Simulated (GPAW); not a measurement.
# MgTe (F-43m) in GPAW: settings compared

One crystal, MgTe, is run at these levels: GLLB-SC, PBEsol, LDA; tasks: single point, energy-loss spectrum, G0W0 quasiparticle levels, piezoelectric tensor.

All numbers are computed with GPAW 26.7.0; they aren't measurements. Logs are shortened: lines on timing, memory, paths and dates and some standing lists are left out, and cuts for length are marked. The log counts tension as positive stress, the text compression.

### Step 1. Starting point

Symmetry: F-43m, No. 216, cubic system. The conventional cell has a = 6.464 Å, b = 6.464 Å, c = 6.464 Å, α = 90.00°, β = 90.00°, γ = 90.00°. Around Te (site symmetry -43m) lie 4 Mg at 2.80 Å. Mg (site symmetry -43m) has 4 Te at 2.80 Å as nearest neighbours.

The cell comes from a database or a generator and needn't be the stable form of this composition.

### Step 2. Single point, GLLB-SC

run.py reads:

```python
import spglib
from ase import Atoms
from ase.dft.bandgap import bandgap
from ase.io import read, write
from gpaw import GPAW, PW

atoms = read('MgTe.cif')
cell, positions, numbers = spglib.find_primitive(
    (atoms.cell[:], atoms.get_scaled_positions(), atoms.numbers), symprec=1e-4)
atoms = Atoms(numbers, cell=cell, scaled_positions=positions, pbc=True)

calc = GPAW(mode=PW(600),
            xc='GLLBSC',
            kpts={'size': (6, 6, 6), 'gamma': True},
            occupations={'name': 'fermi-dirac', 'width': 0.05},
            nbands=16,
            maxiter=120,
            txt='gpaw.txt')
atoms.calc = calc
energy = atoms.get_potential_energy()
calc.write('gs.gpw')
write('result.traj', atoms)
print('Fermi level:', round(calc.get_fermi_level(), 4), 'eV')
print(f'Gap: {bandgap(calc)[0]:.4f} eV, direct: {bandgap(calc, direct=True)[0]:.4f} eV')
```

MgTe.cif reads:

```cif
data_MgTe
_cell_length_a 6.46399765
_cell_length_b 6.46399765
_cell_length_c 6.46399765
_cell_angle_alpha 90.00000000
_cell_angle_beta 90.00000000
_cell_angle_gamma 90.00000000
_space_group_name_H-M_alt 'F-43m'
_space_group_name_Hall 'F -4 2 3'
_space_group_IT_number 216
loop_
_space_group_symop_operation_xyz
'x,y,z'
'y,-x,-z'
'-x,-y,z'
'-y,x,-z'
'x,-y,-z'
'y,x,z'
'-x,y,-z'
'-y,-x,z'
'z,x,y'
'-z,y,-x'
'z,-x,-y'
'-z,-y,x'
'-z,x,-y'
'z,y,x'
'-z,-x,y'
'z,-y,-x'
'y,z,x'
'-x,-z,y'
'-y,z,-x'
'x,-z,-y'
'-y,-z,x'
'x,z,y'
'y,-z,-x'
'-x,z,-y'
'x,y+1/2,z+1/2'
'y,-x+1/2,-z+1/2'
'-x,-y+1/2,z+1/2'
'-y,x+1/2,-z+1/2'
'x,-y+1/2,-z+1/2'
'y,x+1/2,z+1/2'
'-x,y+1/2,-z+1/2'
'-y,-x+1/2,z+1/2'
'z,x+1/2,y+1/2'
'-z,y+1/2,-x+1/2'
'z,-x+1/2,-y+1/2'
'-z,-y+1/2,x+1/2'
'-z,x+1/2,-y+1/2'
'z,y+1/2,x+1/2'
'-z,-x+1/2,y+1/2'
'z,-y+1/2,-x+1/2'
'y,z+1/2,x+1/2'
'-x,-z+1/2,y+1/2'
'-y,z+1/2,-x+1/2'
'x,-z+1/2,-y+1/2'
'-y,-z+1/2,x+1/2'
'x,z+1/2,y+1/2'
'y,-z+1/2,-x+1/2'
'-x,z+1/2,-y+1/2'
'x+1/2,y,z+1/2'
'y+1/2,-x,-z+1/2'
'-x+1/2,-y,z+1/2'
'-y+1/2,x,-z+1/2'
'x+1/2,-y,-z+1/2'
'y+1/2,x,z+1/2'
'-x+1/2,y,-z+1/2'
'-y+1/2,-x,z+1/2'
'z+1/2,x,y+1/2'
'-z+1/2,y,-x+1/2'
'z+1/2,-x,-y+1/2'
'-z+1/2,-y,x+1/2'
'-z+1/2,x,-y+1/2'
'z+1/2,y,x+1/2'
'-z+1/2,-x,y+1/2'
'z+1/2,-y,-x+1/2'
'y+1/2,z,x+1/2'
'-x+1/2,-z,y+1/2'
'-y+1/2,z,-x+1/2'
'x+1/2,-z,-y+1/2'
'-y+1/2,-z,x+1/2'
'x+1/2,z,y+1/2'
'y+1/2,-z,-x+1/2'
'-x+1/2,z,-y+1/2'
'x+1/2,y+1/2,z'
'y+1/2,-x+1/2,-z'
'-x+1/2,-y+1/2,z'
'-y+1/2,x+1/2,-z'
'x+1/2,-y+1/2,-z'
'y+1/2,x+1/2,z'
'-x+1/2,y+1/2,-z'
'-y+1/2,-x+1/2,z'
'z+1/2,x+1/2,y'
'-z+1/2,y+1/2,-x'
'z+1/2,-x+1/2,-y'
'-z+1/2,-y+1/2,x'
'-z+1/2,x+1/2,-y'
'z+1/2,y+1/2,x'
'-z+1/2,-x+1/2,y'
'z+1/2,-y+1/2,-x'
'y+1/2,z+1/2,x'
'-x+1/2,-z+1/2,y'
'-y+1/2,z+1/2,-x'
'x+1/2,-z+1/2,-y'
'-y+1/2,-z+1/2,x'
'x+1/2,z+1/2,y'
'y+1/2,-z+1/2,-x'
'-x+1/2,z+1/2,-y'
loop_
_atom_site_label
_atom_site_type_symbol
_atom_site_symmetry_multiplicity
_atom_site_Wyckoff_symbol
_atom_site_fract_x
_atom_site_fract_y
_atom_site_fract_z
_atom_site_occupancy
Te1 Te 4 d 0.2500000000 0.2500000000 0.7500000000 1
Mg1 Mg 4 a 0.0000000000 0.0000000000 0.0000000000 1
```

Potentials or basis: the program's PAW data sets (release 1.2.1) made for this functional, pw.

Command:

```sh
> OMP_NUM_THREADS=1 python run.py
```

gpaw.txt:

```text
___ ___ ___ _ _ _
 |   |   |_  | | | |
 | | | | | . | | | |
 |__ |  _|___|_____|  26.7.0
 |___|_|

Input parameters:
  kpts: {gamma: True,
         size: (6, 6, 6)}
  maxiter: 120
  mode: {ecut: 600.0,
         name: pw}
  nbands: 16
  occupations: {name: fermi-dirac,
                width: 0.05}
  xc: GLLBSC

System changes: positions, numbers, cell, pbc, initial_charges, initial_magmoms

Initialize ...

species:
  Te:
    name:    Tellurium
    Z:       52.0
    valence: 6
    core:    46
    charge:  0.0  # [|e|]
    compensation charges:
      type: gauss
      rc: 0.36  # [Å]
      lmax: 2
    cutoffs:
      filter: 2.09  # [Å]
      core: 3.17  # [Å]
    projectors
    | kind |    occ | energy [eV] | rcut [Å] |
    |------|--------|-------------|----------|
    |   5s |  2.000 |     -17.259 |    1.180 |
    |   5p |  4.000 |      -8.515 |    1.196 |
    |    s |        |       9.952 |    1.180 |
    |    p |        |      18.697 |    1.196 |
    |    d |        |       0.000 |    1.238 |

    Using partial waves for Te as LCAO basis

  Mg:
    name:    Magnesium
    Z:       12.0
    valence: 10
    core:    2
    charge:  0.0  # [|e|]
    compensation charges:
      type: gauss
      rc: 0.33  # [Å]
      lmax: 2
    cutoffs:
      filter: 1.86  # [Å]
      core: 0.54  # [Å]
    projectors
    | kind |    occ | energy [eV] | rcut [Å] |
    |------|--------|-------------|----------|
    |   2s |  2.000 |     -81.998 |    1.090 |
    |   3s |  2.000 |      -6.877 |    1.090 |
    |   2p |  6.000 |     -48.239 |    1.085 |
    |   3p |  0.000 |      -3.605 |    1.085 |
    |    d |        |       0.000 |    1.037 |

    Using partial waves for Mg as LCAO basis

Reference energy: -190148.870962  # eV

Spin-paired calculation

Convergence criteria:
 Maximum [total energy] change in last 3 cyles: 0.0005 eV / valence electron
 Maximum integral of absolute [dens]ity change: 0.0001 electrons / valence electron
 Maximum integral of absolute [eigenst]ate change: 4e-08 eV^2 / valence electron
 Maximum number of scf [iter]ations: 120
 (Square brackets indicate name in SCF output, whereas a 'c' in
 the SCF output indicates the quantity has converged.)

Symmetries present (total): 24

  ( 1  0  0)  ( 1  0  0)  ( 1  0 -1)  ( 1  0 -1)  ( 1 -1  0)  ( 1 -1  0)
  ( 0  1  0)  ( 0  0  1)  ( 0  1 -1)  ( 0  0 -1)  ( 0 -1  1)  ( 0 -1  0)
  ( 0  0  1)  ( 0  1  0)  ( 0  0 -1)  ( 0  1 -1)  ( 0 -1  0)  ( 0 -1  1)

  ( 0  1  0)  ( 0  1  0)  ( 0  1 -1)  ( 0  1 -1)  ( 0  0  1)  ( 0  0  1)
  ( 1  0  0)  ( 0  0  1)  ( 1  0 -1)  ( 0  0 -1)  ( 1  0  0)  ( 0  1  0)
  ( 0  0  1)  ( 1  0  0)  ( 0  0 -1)  ( 1  0 -1)  ( 0  1  0)  ( 1  0  0)

  ( 0  0 -1)  ( 0  0 -1)  ( 0 -1  1)  ( 0 -1  1)  ( 0 -1  0)  ( 0 -1  0)
  ( 1  0 -1)  ( 0  1 -1)  ( 1 -1  0)  ( 0 -1  0)  ( 1 -1  0)  ( 0 -1  1)
  ( 0  1 -1)  ( 1  0 -1)  ( 0 -1  0)  ( 1 -1  0)  ( 0 -1  1)  ( 1 -1  0)

  (-1  1  0)  (-1  1  0)  (-1  0  1)  (-1  0  1)  (-1  0  0)  (-1  0  0)
  (-1  0  1)  (-1  0  0)  (-1  1  0)  (-1  0  0)  (-1  1  0)  (-1  0  1)
  (-1  0  0)  (-1  0  1)  (-1  0  0)  (-1  1  0)  (-1  0  1)  (-1  1  0)

216 k-points: 6 x 6 x 6 Monkhorst-Pack grid + [1/12,1/12,1/12]
16 k-points in the irreducible part of the Brillouin zone
       k-points in crystal coordinates                weights
   0:     0.00000000    0.00000000    0.00000000          1/216
   1:     0.16666667    0.16666667    0.00000000          6/216
   2:     0.16666667    0.16666667    0.16666667          8/216
   3:     0.33333333    0.16666667    0.16666667         12/216
   4:     0.33333333    0.33333333   -0.33333333         12/216
   5:     0.33333333    0.33333333    0.00000000          6/216
   6:     0.33333333    0.33333333    0.16666667         24/216
   7:     0.33333333    0.33333333    0.33333333          8/216
   8:     0.50000000    0.33333333   -0.33333333         24/216
   9:     0.50000000    0.33333333   -0.16666667         12/216
          ...
  15:     0.50000000    0.50000000    0.50000000          4/216

Wave functions: Plane wave expansion
  Cutoff energy: 600.000 eV
  Number of coefficients (min, max): 2229, 2285
  Pulay-stress correction: 0.000000 eV/Ang^3 (de/decut=0.000000)
  Using FFTW library
  ScaLapack parameters: grid=1x1, blocksize=None
  Wavefunction extrapolation:
    Improved wavefunction reuse through dual PAW basis

Occupation numbers: Fermi-Dirac:
  width: 0.0500  # eV

Eigensolver
   Davidson(niter=2)

Densities:
  Coarse grid: 27*27*27 grid
  Fine grid: 54*54*54 grid
  Total Charge: 0.000000

Density mixing:
  Method: separate
  Backend: msr1
  Linear mixing parameter: 0.05
  old densities: 10
  Width of damping distribution: 1.1
  Damping of long wavelength oscillations: 20

Hamiltonian:
  XC and Coulomb potentials evaluated on a 54*54*54 grid
  Using the GLLBSC Exchange-Correlation functional
  External potential:
    NoExternalPotential

XC parameters: GLLBSC functional being used consists of
  -----------------------------------------------------------------------
  | Weight | Module     | Description                                   |
  -----------------------------------------------------------------------
  |  1.000 | SCREENING  | GGA_X_PBE_SOL with 2 nearest neighbor stencil |
  |  1.000 | RESPONSE   | eps=0.0500 eV                                 |
  |  1.000 | XC         | GGA_C_PBE_SOL with 2 nearest neighbor stencil |
  -----------------------------------------------------------------------

Number of atoms: 2
Number of atomic orbitals: 12
Number of bands in calculation: 16
Number of valence electrons: 16
Bands to converge: occupied

... initialized

Initializing position-dependent things.

Density initialized from atomic densities
Creating initial wave functions:
  12 bands from LCAO basis set
  4 bands from random numbers

                      Te

       Mg

Atomic positions and initial magnetic moments

Positions:
   0 Te     4.847998    4.847998    4.847998    ( 0.0000,  0.0000,  0.0000)
   1 Mg     0.000000    0.000000    0.000000    ( 0.0000,  0.0000,  0.0000)

Unit cell:
           periodic     x           y           z      points  spacing
  1. axis:    yes    0.000000    3.231999    3.231999    27     0.1382
  2. axis:    yes    3.231999    0.000000    3.231999    27     0.1382
  3. axis:    yes    3.231999    3.231999    0.000000    27     0.1382

  Lengths:   4.570737   4.570737   4.570737
  Angles:   60.000000  60.000000  60.000000

Effective grid spacing dv^(1/3) = 0.1508

iter:   1    -7.420409
iter:   2    -8.260990   -0.54  -1.23
iter:   3    -8.301869   -1.44  -1.15
iter:   4    -7.860203   -1.87  -1.06
iter:   5    -7.453793   -2.09  -1.22
iter:   6    -7.302351   -2.57  -1.54
iter:   7    -7.277999   -2.47  -1.99
iter:   8    -7.299985   -3.17  -1.91
iter:   9    -7.286306   -4.16  -1.83
iter:  10    -7.274753   -2.72  -1.68
iter:  11    -7.330887   -2.63  -1.98
iter:  12    -7.297183   -3.64  -1.90
iter:  13    -7.268311   -3.12  -1.81
iter:  14    -7.327946   -3.04  -2.14
iter:  15    -7.286044   -3.05  -2.06
iter:  16    -7.265889   -4.62  -2.30
iter:  17    -7.335059   -4.59  -2.27
iter:  18    -7.344517   -4.68  -2.45
iter:  19    -7.362996   -5.06  -2.66
iter:  20    -7.367020   -5.63  -3.47
iter:  21    -7.365430c  -6.14  -3.71
iter:  22    -7.365217c  -6.85  -4.46c
iter:  23    -7.365403c  -7.67c -4.85c

Converged after 23 iterations.

Dipole moment: (4.248290, 4.248290, 4.248290) |e|*Ang

Energy contributions relative to reference atoms: (reference = -190148.870962)

Kinetic:        +22.925135
Potential:      -19.679699
External:        +0.000000
XC:              -9.713923
Entropy (-ST):   -0.000000
Local:           -0.896917
SIC:             +0.000000
--------------------------
Free energy:     -7.365403
Extrapolated:    -7.365403

GLLBSC response reference energy: 0.92332 eV (from HOMO)

Showing only first 2 kpts
 Kpt  Band  Eigenvalues  Occupancy
  0     6      0.92325    2.00000
  0     7      0.92325    2.00000
  0     8      3.98109    0.00000
  0     9      6.72718    0.00000

  1     6      0.57559    2.00000
  1     7      0.57559    2.00000
  1     8      5.21154    0.00000
  1     9      5.93881    0.00000

Fermi level: 2.18105

Gap: 3.058 eV
Transition (v -> c):
  (s=0, k=0, n=7, [0.00, 0.00, 0.00]) -> (s=0, k=0, n=8, [0.00, 0.00, 0.00])
No difference between direct/indirect transitions
Writing to gs.gpw (mode='')
```

Wall time 27 s (1 thread of Arm Neoverse V1, shared host); peak memory 0.19 GiB.

What came out:

```yaml
Band_gap_on_the_k_mesh_Kohn-Sham_part_alone: 3.06 eV, direct
```

Levels at points of the mesh, in eV from the valence-band top:
```
           k point  band 6  band 7  band 8  band 9  band 10  band 11
(0.00, 0.00, 0.00)    0.00    0.00    0.00    3.06     5.80     5.80
(0.50, 0.50, 0.00)   -2.84   -1.13   -1.13    3.11     3.94    10.14
(0.50, 0.50, 0.50)   -3.04   -0.40   -0.40    3.76     5.80     5.80
```

Caveat: a model potential gives levels but no total energy; spin-orbit coupling is left out, which moves the levels of the heavy elements. A k mesh can miss the band edges.

[end of part 1 of 3]
